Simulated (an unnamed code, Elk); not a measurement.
Tc: levels with and without spin–orbit coupling

```
CELL_PARAMETERS angstrom
2.73658 0.00000 0.00000
-1.36829 2.36995 0.00000
0.00000 0.00000 4.39490
ATOMIC_POSITIONS crystal
Tc 0.33333 0.66667 0.25000
Tc 0.66667 0.33333 0.75000
```

Atoms are numbered in the order listed.

Structure from Materials Project entry mp-113 (possibly hypothetical), not relaxed further.

Methods: DFT, PBE, all-electron APW+lo, Dirac cores, scalar-relativistic bands (Elk 11.2.3 with local patches); DFT, PBE, all-electron APW+lo, Dirac cores, scalar-relativistic bands with second-variational spin-orbit coupling (Elk 11.2.3 with local patches).

Sampling and basis: a Γ-centred 12×12×7 k mesh, Fermi–Dirac smearing of 0.0544 eV, R·Kmax = 8 on the mean sphere radius, lmax = 10, no spin polarisation; the unnamed code's LAPW agrees with Elk's plain run of this crystal in finding no gap (where the two part, Elk's levels and gaps are left out).

Levels between -6 and 4 eV, each run counted from its own valence-band top where it has a gap, else its Fermi level. Scalar levels are listed once for both spins; with the coupling every spinor state is counted. Levels near the edges of the range can cross them.

Question: At Γ (0.000, 0.000, 0.000) the scalar-relativistic levels are -5.48, -1.58 (×2), -1.54, -0.86 (×2), -0.14 (×2), 1.64, 2.53 (×2). What are they with spin–orbit coupling?

Answer: -5.49 (×2), -1.70 (×2), -1.56 (×2), -1.48 (×2), -0.99 (×2), -0.75 (×2), -0.19 (×2), -0.07 (×2), 1.64 (×2), 2.45 (×2), 2.60 (×2).

Question: At K (0.333, 0.333, 0.000) the scalar-relativistic levels are -4.82, -3.41 (×2), -2.93, -1.92 (×2), -0.07, 2.30 (×2), 2.69. What are they with spin–orbit coupling?

Answer: -4.83 (×2), -3.44 (×2), -3.40 (×2), -2.94 (×2), -1.98 (×2), -1.89 (×2), -0.07 (×2), 2.24 (×2), 2.36 (×2), 2.69 (×2).

Wall time with 2 atoms in the input: unnamed code, 46 s, on one thread (processor not recorded). Time covers all that its run computed. The unnamed code was a development build.
